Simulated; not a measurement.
# TaSe2 (R3m): further runs, part 2 of 2

The steps go on from the part before.

### Step 3. Single point, HF

Input file input.yaml:

```yaml
crystal:
  lattice:
    - [1.7359040624, 1.0022246777, 6.73926787]
    - [-1.7359040624, 1.0022246777, 6.73926787]
    - [0.0, -2.0044493554, 6.73926787]
  atoms:
    - { symbol: Ta, position: [0.99993793, 0.99993793, 0.99993793] }
    - { symbol: Se, position: [0.58417106, 0.58417106, 0.58417106] }
    - { symbol: Se, position: [0.74889101, 0.74889101, 0.74889101] }
hamiltonian:
  xc: hf
  pseudopotentials: { kind: paw }
kpoints:
  mp_grid: { grid: [5, 5, 5] }
scf:
  occupations: { method: fermi_dirac, width: 0.05 }
output:
  forces: true
  stress: true
  eigenvalues: true
```

Potentials or basis: built-in PAW.

Launch:

```
$ dft run input.yaml --threads 2 --pin off --max-ram 5632MiB --backend cpu --events-out ev --progress --plain --runs-dir out
```

Output:

```text
Warning: output.stress: scf.convergence.dr2_threshold = 1e-7 eV (the SCF's general default) is looser than the 3e-10 eV advised for a printed stress (1e-10 eV for each atom of the cell: 3). What an SCF threshold leaves in a stress goes as its square root, and in the free energy as the threshold itself, and one threshold admits the most on a small cell: of the crystals measured, under no hybrid functional and no lock of the moments, on runs that ended without the residual-converged pass, on stresses that held no estimate of that error, the worst erred by over 100 MPa in a component at 1e-7 eV an atom and by under 5 at 1e-10. Set scf.convergence.dr2_threshold to 3e-10 eV or tighter. The threshold is an SCF's pass mark: one that does not reach it within its budget of iterations ends unconverged, or closes short of it on a stop that the run arms, and scf.convergence.dr2_threshold's page says what that costs each kind of run
Warning: output.stress: scf.exx.energy_threshold = 1e-6 eV is looser than the 3e-8 eV advised for a stress under a hybrid functional (1e-8 eV for each atom of the cell: 3). Every SCF of the exchange loop can meet its threshold on dr2 while the loop round them stops early: no threshold on dr2 bounds what that leaves in the stress. Set scf.exx.energy_threshold to 3e-8 eV or tighter. The threshold is the loop's pass mark: a loop that does not reach it within its budget of cycles ends unconverged, and scf.exx.energy_threshold's page has the law
Warning: RAYON_NUM_THREADS=2 ignored (pool sized by the plan → 2); use --threads N
basis.fft_grid_basis auto: the FFT boxes are laid along the combinations [[1, 0, -1], [0, 1, -1], [0, 0, 1]] of the cell's own vectors, 3.472, 3.472 and 7.031 Å long. The dense box has 24×24×48 points. Along the cell's own vectors, as sized, it would have 48×48×48, 4.00 times as many. Of the 6 symmetry operations that the crystal satisfies within crystal.symmetry.tolerance (time reversal apart; of a slab, those that keep its plane) the dense box along the cell's own vectors carries 6, and the one as laid loses 4 of those. basis.fft_grid_basis: typed keeps the cell's own vectors: state it where this run's energies or levels are differenced outside the engine with another run's, or held beside a run that keeps those vectors.
Engine: dft, x86_64-unknown-linux-gnu
Pseudopotentials: kind: paw
Pseudopotential: Ta, paw, valence charge 13, recommended cutoff 420 eV (normal), Ta.paw
Pseudopotential: Se, paw, valence charge 16, recommended cutoff 420 eV (normal), Se.paw
Functional definition: HF
  exchange = exact_x
  correlation = 0
Crystal: 3 atoms, lattice volume = 70.348 Å³
Basis set: ecut = 420 eV, 1373 PW (Γ), FFT grids on a1−a3, a2−a3, a3
Bands: 27, of which v1, the nominal top of the filled ones, is band 23 counted from 1 (22 counted from 0)
Symmetry: 6 space group operations
Space group: R3m (ITA 160), of the structure as read, at distance tolerance 4.1e-5 Å
k-points: 19 of 125 (time reversal used)
Non-local potential: Ta, projectors of the file, l = 0: 3, l = 1: 2, l = 2: 2, l = 3: 1
Non-local potential: Se, projectors of the file, l = 0: 2, l = 1: 2, l = 2: 3, l = 3: 1
PAW form: soft (Blöchl's): semilocal exchange-correlation on the pseudo side does not see the compensation charge
PAW frozen core: Ta, regenerated for the run's functional, and the local potential with it (the file was generated under x = pbe(κ = 0.804, μ = 0.2195149727645171), c = pbe(β = 0.06672455060314922))
[... 117 lines left out ...]
--- Per-component energies (eV) ---
  E_band       = -1417.640431
  E_kinetic    = 588.860473
  E_local      = -5998.546726  (includes V_loc(G=0)·N_el)
  E_nonlocal   = -1186.745685
  E_hartree    = 2871.089558
  E_xc         = 0.000000
  E_vxc        = 0.000000  (∫ρ·V_xc dr)
  E_exx        = -765.993028  (= α·E_x^exact, valence–valence)
  E_paw        = -11659.686148  (= ΣΔE_a)
  E_vpaw       = 968.599468  (= ΣTr[D̂ρ^β])
  E_aug_tail   = -0.001011  (compensation charges beyond the density's cutoff)
  E_ewald      = -4495.964298
  E_core_change = -19.936778  (= ΣΔE_core)
  E_smearing   = -0.003333  (= −TS)
  E_closure    = -0.000000  (closes the sum)
  Σ components = -20666.926976   (vs F -20666.926976, Δ=-3.64e-12)
--- Forces (eV/Å), atoms counted from 1 ---
  atom   1  Ta    -0.00000000    -0.00000000    -0.02560000
  atom   2  Se     0.00000000    -0.00000000     0.35533801
  atom   3  Se    -0.00000000    -0.00000000    -0.32977154
  max |Σ_I F_I| component: 3.35e-5 eV/Å
--- Stress (GPa, compression-positive) ---
        5.121772       0.000000       0.000000
        0.000000       5.121772       0.000000
        0.000000       0.000000       0.670808
  P = ⅓ Tr σ = 3.6381 GPa (36.381 kbar)
--- Band table (eV; the first three rows and the last of 19) ---
  k-point 0: bands = ["-74.2516", "-53.9068", "-53.9068", "-53.9009", "-53.9009", "-53.8781", "-53.8781", "-53.8728", "-53.8728", "-53.8604", "-53.8549", "-35.2027", "-35.0036", "-35.0036", "-11.5248", "-9.3954", "-0.1045", "5.4464", "5.4464", "6.8960", "6.8960", "7.2950", "14.1226", "17.5480", "17.5480", "18.0200", "18.0200"]
  k-point 1: bands = ["-74.2452", "-53.9067", "-53.9059", "-53.9008", "-53.9000", "-53.8783", "-53.8783", "-53.8730", "-53.8729", "-53.8599", "-53.8544", "-35.1808", "-35.1467", "-35.0398", "-10.8286", "-9.1631", "0.7578", "3.4003", "4.7921", "5.8383", "5.9271", "7.1172", "12.3477", "16.9297", "17.5717", "17.9374", "18.7098"]
  k-point 2: bands = ["-74.2350", "-53.9065", "-53.9044", "-53.9006", "-53.8985", "-53.8785", "-53.8785", "-53.8733", "-53.8732", "-53.8592", "-53.8538", "-35.3747", "-35.1430", "-35.0872", "-9.4442", "-8.7180", "0.5198", "2.2306", "2.6940", "4.6021", "6.2459", "6.6854", "9.2298", "17.9129", "18.0503", "18.9929", "19.6976"]
  k-point 18: bands = ["-74.2452", "-53.9067", "-53.9059", "-53.9008", "-53.9000", "-53.8783", "-53.8783", "-53.8730", "-53.8729", "-53.8599", "-53.8545", "-35.1817", "-35.1467", "-35.0398", "-10.6433", "-9.4531", "1.8846", "3.3749", "3.9546", "5.8435", "5.9267", "6.1354", "13.0790", "17.4398", "17.4792", "18.1265", "18.8726"]
```

It took 2.5 min on 2 threads of Intel Xeon Platinum 8259CL at 2.50GHz (Skylake/Cascade Lake), shared host; peak memory 1.8 GiB.

What came out:

| Quantity | Value |
| --- | --- |
| Free energy | -20666.9270 eV |
| Pressure | 3.6 GPa |
| Largest force | 0.355 eV/Å |
| Band gap on the k mesh | none (metal or under the smearing width) |

Forces on the atoms (eV/Å):
```
Ta   0.000  0.000 -0.026
Se   0.000  0.000  0.355
Se   0.000  0.000 -0.330
```

Stress tensor (GPa, compression positive):
```
5.12 0.00 0.00
0.00 5.12 0.00
0.00 0.00 0.67
```

Caveat: the k mesh is coarse (spacing up to 0.42 Å⁻¹), so the values aren't converged, least of all with exact exchange; the PAW data sets come from PBE, with cores solved anew for the run's functional, which leaves a small shift of forces and pressure; the thresholds are loose for stress. The run has no spin-orbit coupling, so splittings on Ta are missing.
